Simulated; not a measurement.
## NbRu: energy from the work of forces and stress

```
CELL_PARAMETERS angstrom
3.00000 0.00000 0.00000
0.00000 3.00000 0.00000
0.00000 0.00000 3.38000
ATOMIC_POSITIONS crystal
Nb 0.00000 0.00000 0.00000
Ru 0.50000 0.50000 0.50000
```

Level of theory: DFT PBE, scalar-relativistic, plane waves, PAW.

Settings: cutoff 420 eV, Γ-centred mesh 14×14×12 on the computed 2-atom cell, Gaussian smearing of 0.10 eV; no spin polarisation.

At the start the stress (GPa, compression positive, xx yy zz yz xz xy) is 13.35 13.35 12.25 0.00 0.00 0.00 and all forces are under 0.005 eV/Å. Each variant moves atoms by u and then strains the cell by ε, so an atom ends at (r + u)(1 + ε); shears are tensor components, each standing twice in ε. The starting volume is 30.42 Å³.

Variant 1: strain (xx yy zz yz xz xy, %) -0.56 -0.56 5.44 0.00 0.00 0.00. There the stress is 4.77 4.77 -3.77 0.00 0.00 0.00 GPa.

Variant 2: strain (xx yy zz yz xz xy, %) -0.93 -0.93 2.07 0.00 0.00 0.00. There the stress is 14.16 14.16 8.64 0.00 0.00 0.00 GPa.

Variant 3: strain (xx yy zz yz xz xy, %) -1.08 -1.08 1.92 0.00 0.00 0.00. There the stress is 15.46 15.46 9.93 0.00 0.00 0.00 GPa.

Variant 4: strain (xx yy zz yz xz xy, %) -0.77 -0.77 -3.77 0.00 0.00 0.00. There the stress is 29.40 29.40 32.19 0.00 0.00 0.00 GPa.

Problem. Estimate each change of free energy from forces and stresses by the trapezoid rule along the path (r + tu)(1 + tε), t from 0 to 1, and compare with the computed change.

Solution. The derivative of the energy along the path is −F·u(1 + tε) for the atoms and −V σ(1 + tε)⁻¹ : ε for the cell, with F, σ and V taken at t (σ positive in compression; 1 eV/Å³ = 160.2 GPa). Averaging t = 0 and t = 1 gives, in meV per atom:
```
variant work on atoms work on cell sum computed
      1            0.0         -12.3  -12.3      -9.6
      2            0.0           4.0    4.0       3.9
      3            0.0           9.6    9.6       9.5
      4            0.0         109.1  109.1     108.1
```

The rule is exact for a quadratic energy surface and overshoots a term ct³ by c/2, so the difference between the last two columns measures the net anharmonic part along the path (terms of opposite sign can cancel, and the finite basis adds a little): 1 to 28 % here.

Timing: 5 timed runs behind this (PBE single point; inputs of 2 atoms) took 6.4 to 14 s of wall time each (median 11 s), on one thread (processor not recorded). The program was a development build.
